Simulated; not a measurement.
**ZrO2 with boron replacing Zr — gradients around a point defect**

Defect: boron replacing Zr, cell charge -1, 24 atoms; a supercell of ZrO2 (fluorite type, Fm-3m) built from a structure deposited in the COD (the entry's cell lengths or inner coordinates differ somewhat from later room-temperature determinations), with all atoms left at the host's positions.

Space group Fm-3m (No. 225); a = 10.1400 Å.

| site | Wyckoff | site symmetry | x | y | z |
| --- | --- | --- | --- | --- | --- |
| B | 4a | m-3m | 0.0000 | 0.0000 | 0.0000 |
| Zr2 | 24d | m.mm | 0.2500 | 0.2500 | 0.0000 |
| Zr8 | 4b | m-3m | 0.5000 | 0.5000 | 0.5000 |
| O9 | 32f | .3m | 0.1250 | 0.1250 | 0.1250 |
| O12 | 32f | .3m | 0.6250 | 0.3750 | 0.3750 |

One atom of each set is listed; the run and its k-mesh use a cell of 24 atoms with edges of 7.17, 7.17, 7.17 Å.

Computed with an electronic-structure code: DFT, PBE, plane waves and PAW, scalar-relativistic, 420 eV cutoff, Γ-centred 3×3×3 k-points, Fermi–Dirac smearing 0.01 eV, cell charge -1.

C_Q = eQV_zz/h, which is 24.18 MHz for Q = 1 b and V_zz = 10²¹ V/m²; η = (V_xx − V_yy)/V_zz.

Moments used: Q(11B) = 40.59 mb; Q(17O) = -25.58 mb; Q(91Zr) = -176.0 mb.

Question: What gradients do the nuclei at and around the defect feel?

Answer: The run is not spin-polarised.

| site | atoms alike | distance (Å) | to the next image (Å) | V_zz (10²¹ V/m²) | η | C_Q (MHz) |
| --- | --- | --- | --- | --- | --- | --- |
| B | 1 | 0.00 | 7.17 | 0.00 | – | 0 |
| O9 | 8 | 2.20 | 5.52 | 4.49 | 0.00 | -2.78 |
| Zr2 | 6 | 3.59 | 3.59 | -2.67 | 0.52 | 11.3 |
| O12 | 8 | 4.20 | 4.20 | 0.86 | 0.00 | -0.533 |
| Zr8 | 1 | 5.07 | 5.07 | 0.00 | – | 0 |

In the pure host every site is cubic and has no gradient, so all of these come from the defect and its images.

The impurity has 8 O at 2.20 Å, 12 Zr at 3.59 Å.

The defect repeats with the cell of 24 atoms, so it feels its images. Zr2, O12 and Zr8 lie about as near to a second image as to the first, so V_zz and η there (zeros too) aren't those beside a lone defect. At the host's positions B stands 2.20 Å from its nearest O, well beyond a usual B–O bond, so it would move far on relaxing. This high-symmetry form of ZrO2 is unstable when cold, to shifts of the oxygen columns, towards the tetragonal form. The symmetry of the cell holds that distortion back, wholly or in part, and it would change the field gradients, the more the larger the distortion. A uniform background compensates the cell's charge. Without spin–orbit coupling (the program notes it for Zr) the gradients can shift by some per cent, and by up to a factor of two as the program warns. With a gap of 0.7 eV on this mesh, small gradients can still move by 0.1 × 10²¹ V/m² or more as the k-mesh gets denser. The neighbours have not yet relaxed around the defect (largest force 0.67 eV/Å), and relaxing can change the values around it severalfold.

Hardware: 1 thread of Arm Neoverse V1 (aarch64; 8 cores open to the job, memory cap 2.5 GiB, no GPU), a shared host with a load of 0.8 a core. Wall time 18 s, CPU time 18 s, peak memory 0.62 GiB.
